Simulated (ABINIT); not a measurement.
Runs of ABINIT 10.8.3 (patched build) on PIr2. It takes space group Fm-3m (No. 225, cubic). Conventional cell: a = 5.535 Å, b = 5.535 Å, c = 5.535 Å, α = 90.00°, β = 90.00°, γ = 90.00°. Ir (site symmetry -43m) has 4 P at 2.40 Å as nearest neighbours. Around P (site symmetry m-3m) lie 8 Ir at 2.40 Å. 

```csv
task,level,potentials or basis,k mesh,cutoff (eV),fine-grid cutoff,mesh quality,gap on the mesh (eV),pressure (GPa)
band structure,PBEsol,JTH PAW PBE v2.0,8 × 8 × 8,544,1088.46 eV,not flagged,none,0.4
single point,PBEsol,JTH PAW PBE v2.0,3 × 3 × 3,544,1088.46 eV,coarse,none,1.4
band structure,LDA,PseudoDojo NC SR LDA v0.4.1 standard,8 × 8 × 8,762,-,not flagged,none,-
single point,PBEsol,JTH PAW PBE v2.0,5 × 5 × 5,544,1088.46 eV,coarse,none,0.6
band structure,LDA-PZ,JTH PAW LDA v2.0,8 × 8 × 8,544,1088.46 eV,not flagged,none,(a)
```

Alike in all rows: no spin polarisation; cell as given; smearing fermi-dirac 0.05 eV.

Fill in the values left out.

(a) -4.9.

Caveats: some runs use coarse meshes; the PAW data sets were made with another functional, which shifts forces and pressure a little (some runs); spin-orbit coupling is left out, which moves the levels of the heavy elements (some runs).

A k mesh can miss the band edges, and the runs leave out spin-orbit coupling on Ir.

A gap of «none» marks a metal or a gap under the smearing width.

The runs don't all hold the same shells in valence.

Runs at the PBE level aren't shown here.

Wall times with 3 atoms in the input: PBEsol single point (2 runs), 16 to 24 s each; LDA-PZ band structure, 1.7 min; PBEsol band structure, 2.1 min; LDA band structure, 3.7 min. They ran on one thread of Arm Neoverse V1. Launch command: `abinit run.abi > log 2>&1`. This isn't a like-for-like benchmark. The hosts were shared, so the times are rough.
